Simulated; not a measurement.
## Settings compared: ZrGeTe

Launch command:

```bash
dft run input.yaml --threads 1 --pin off --max-ram 2560MiB --backend cpu --events-out ev --progress --plain --runs-dir out
```

Input:

```yaml
crystal:
  lattice:
    - [3.874477, 0.0, 0.0]
    - [0.0, 3.874477, 0.0]
    - [0.0, 0.0, 8.699869]
  atoms:
    - { symbol: Zr, position: [0.0, 0.5, 0.244] }
    - { symbol: Zr, position: [0.5, 0.0, 0.756] }
    - { symbol: Te, position: [0.0, 0.5, 0.623] }
    - { symbol: Te, position: [0.5, 0.0, 0.377] }
    - { symbol: Ge, position: [0.0, 0.0, 0.0] }
    - { symbol: Ge, position: [0.5, 0.5, 0.0] }
  symmetry: { tolerance: 0.0003 }
kpoints:
  mp_grid: { grid: [5, 5, 2], shift: [0, 0, 0] }
magnetization:
  spin_polarized: false
scf:
  occupations: { method: fermi_dirac }
hamiltonian:
  pseudopotentials: { kind: paw }
  xc: pbe
basis:
  ecutwfc: 420
output:
  forces: true
  stress: true
  eigenvalues: true
```

Origin of the cell: a database entry, scaled a little.

The smearing width isn't typed, so it takes its default of 0.1 eV.

Output of this run (shortened):

```
SCF iter   1: F=—  HF=-30922.308657 eV  Δρ=3.74e-3  dr2=8.39e-2
SCF iter   2: F=—  HF=-30922.305351 eV  Δρ=2.33e-3  dr2=4.22e-2
SCF iter   3: F=—  HF=-30922.302446 eV  Δρ=7.30e-4  dr2=2.85e-3
SCF iter   4: F=—  HF=-30922.301889 eV  Δρ=4.12e-4  dr2=3.72e-4
SCF iter   5: F=—  HF=-30922.301891 eV  Δρ=1.47e-4  dr2=7.68e-5
SCF iter   6: F=—  HF=-30922.301922 eV  Δρ=6.72e-5  dr2=1.20e-5
SCF iter   7: F=—  HF=-30922.301922 eV  Δρ=2.29e-5  dr2=8.60e-7
SCF iter   8: F=-30922.301922 eV  HF=-30922.301922 eV  Δρ=5.19e-6  dr2=4.75e-8
SCF 1 converged in 8 iterations: F = -30922.301922 eV  dr2 = 4.75e-8
SCF converged after 8 iterations
Free energy (F): -30922.301922 eV
Harris-Foulkes:  -30922.301922 eV  (|F-HF|=3.67e-9)
Internal energy: -30922.226280 eV  (E = F + TS)
E sigma→0 (E₀):  -30922.264101 eV
Entropy (-TS):   -0.075642 eV (-12.607 meV/atom)
Fermi energy:    13.553598 eV
--- Per-component energies (eV) ---
  E_band       = -759.766159
  E_kinetic    = 1253.967686
  E_local      = -7642.535284  (includes V_loc(G=0)·N_el)
  E_nonlocal   = 375.552065
  E_hartree    = 3762.243272
  E_xc         = -726.932248
  E_vxc        = -724.918910  (∫ρ·V_xc dr)
  E_paw        = -19272.554230  (= ΣΔE_a)
  E_vpaw       = -1546.318153  (= ΣTr[D̂ρ^β])
  E_aug_tail   = 0.000352  (compensation charges beyond the density's cutoff)
  E_ewald      = -8671.967892
  E_smearing   = -0.075642  (= −TS)
  Σ components = -30922.301922   (vs F -30922.301922, Δ=0.00e0)
--- Forces (eV/Å), atoms counted from 1 ---
  atom   1  Zr     0.000000     0.000000     0.329876
  atom   2  Zr     0.000000     0.000000    -0.329876
  atom   3  Te     0.000000     0.000000     0.045460
  atom   4  Te     0.000000     0.000000    -0.045460
  atom   5  Ge     0.000000     0.000000    -0.000000
  atom   6  Ge     0.000000     0.000000     0.000000
  max |Σ_I F_I| component: 7.37e-18 eV/Å
--- Stress (GPa, compression-positive) ---
        0.721950       0.000000       0.000000
        0.000000       0.721950       0.000000
        0.000000       0.000000       2.432673
  P = ⅓ Tr σ = 1.2922 GPa (12.922 kbar)
```

The same input was run again with these changes:

1. `hamiltonian.dispersion` default → d3bjatm; `basis.ecutwfc` 420 → "25.7 Ry"
2. `hamiltonian.xc` pbe → pbesol
3. `hamiltonian.hubbard` default → { sites: [{ species: Zr, l: d, u_eff: 1.0 }], double_counting: amf }
4. `total_charge` default → 4; `scf.max_iter` default → 80

```
 run        end  SCF iterations  P (GPa)  max force component (eV/Å)  moment (μB)  ΔE(σ→0) (meV/atom)
base  converged               8     1.29                       0.330            –                   0
   1  converged               8    -1.96                       0.324            –                   –
   2  converged               8    -2.75                       0.309            –                   –
   3  converged              10     1.31                       0.309            –                   –
   4  converged              10        –                       1.558            –                   –
```

Energies are compared only where functional, datasets, charge and starting cell are the same.

Not properties of the system: run 1 (too coarse or loose: `basis.ecutwfc` = "25.7 Ry"), run 4 (a charge that the system can't hold).

Caveats of the base run: no moments, though an odd count or open d shells may carry them; no spin-orbit coupling, though heavy elements are present; the k mesh is coarse if the cell is a metal.

Run 1: the cutoff lies below the datasets' advice.
Run 4: charged cell with a uniform background, whose pressure depends on convention.

The base run took 5.6 s on 1 thread of AMD EPYC 7R43 64-Core Processor (Zen 3), on a shared host, peak memory 0.56 GiB, from the program's own first density.
